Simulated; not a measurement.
**Hf across functionals**

```yaml
crystal:
  lattice:
    - [-1.80500, 1.80500, 1.80500]
    - [1.80500, -1.80500, 1.80500]
    - [1.80500, 1.80500, -1.80500]
  atoms:
    - { symbol: Hf, position: [0.00000, 0.00000, 0.00000] }
```

The geometry is COD entry 1522789, unchecked; take it as a test cell.

Spin–orbit coupling is left out, though it moves levels of the heavy atoms by tenths of an eV or more.

One fixed cell is solved with several functionals by full-potential LAPW, scalar-relativistically. A positive pressure means that the functional wants a larger cell.

Settings: a Γ-centred 16×16×16 k mesh, Fermi–Dirac smearing of 0.08 eV, basis error target 1 meV/atom, no spin polarisation.

**Question.** Order the settings by the pressure that they give at this fixed cell, lowest first.
A. LDA
B. r²SCAN
C. PBEsol
D. PBE

**Answer.** A (-12.53 GPa), C (-8.89 GPa), B (-5.32 GPa), D (-4.77 GPa).

```
setting  P (GPa)  lowest level at Γ above −25 eV, from the valence-band top or, without a gap, the Fermi level (eV)
    PBE    -4.77                                                                                             -11.66
    LDA   -12.53                                                                                             -11.68
 PBEsol    -8.89                                                                                             -11.63
 r²SCAN    -5.32                                                                                             -11.95
```

Run times: 4 timed runs behind this took 15 to 19 s of wall time each, on one thread of Arm Neoverse V2 (where recorded). Some hosts were shared, so the times are rough. The program was a development build.
